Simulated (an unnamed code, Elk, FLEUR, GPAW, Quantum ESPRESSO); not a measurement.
# InAs: energy against volume and a worked fit

Symmetry: F-43m, No. 216, cubic system. The conventional cell has a = 6.036 Å, b = 6.036 Å, c = 6.036 Å, α = 90.00°, β = 90.00°, γ = 90.00°. In (site symmetry -43m) is surrounded by 4 As at 2.61 Å. As (site symmetry -43m) is surrounded by 4 In at 2.61 Å.

The cell was scaled at fixed shape and fractions and run with the unnamed code, all-electron LAPW, scalar-relativistic; PBEsol, k mesh 8 × 8 × 8 on the cell of 2 atoms, fermi-dirac occupations of 0.05 eV, no spin polarisation, no spin-orbit coupling. Energies are those that the program minimises, any entropy of the smearing included. For a metal such a mesh isn't converged to the digits shown.

```csv
V (Å³/atom),energy over the lowest row (meV/atom)
25.8396,40.49
26.3894,22.86
26.9391,10.59
27.4889,3.14
28.0387,0.00
28.5885,?
29.1383,4.89
```

Problem. Fit the third-order Birch-Murnaghan form, give V0, B0 and B′, and predict the energy left open.

Solution. With y = (V0/V)^(2/3), E = E0 + (9 V0 B0/16) [(y - 1)³ B′ + (y - 1)² (6 - 4y)]. Least squares through the rows shown give V0 = 28.2044 Å³/atom, E0 = -0.17 meV, B0 = 55.78 GPa (1 eV/Å³ = 160.218 GPa) and B′ = 4.62, with a largest miss of 0.01 meV. At V = 28.5885 the form with these constants gives 0.72 meV; the run gave 0.72 meV an atom. Other set-ups at this level, from all their volumes (Å³/atom, GPa): Elk, all-electron APW+lo, large basis: V0 28.209, B0 55.8; FLEUR, all-electron, FLAPW: V0 28.207, B0 55.96; GPAW, PAW data sets generated for this functional: V0 28.116, B0 56.44; Quantum ESPRESSO, PseudoDojo 0.4.1 SR PBEsol standard: V0 28.246, B0 55.76. The runs are for a static lattice.

Wall time of the runs with 2 atoms in the input, where recorded: PBEsol equation of state in the unnamed code, 5 min on one thread. The hosts were shared, so the times are rough. The unnamed code was a development build. Quantum ESPRESSO was version 7.5.
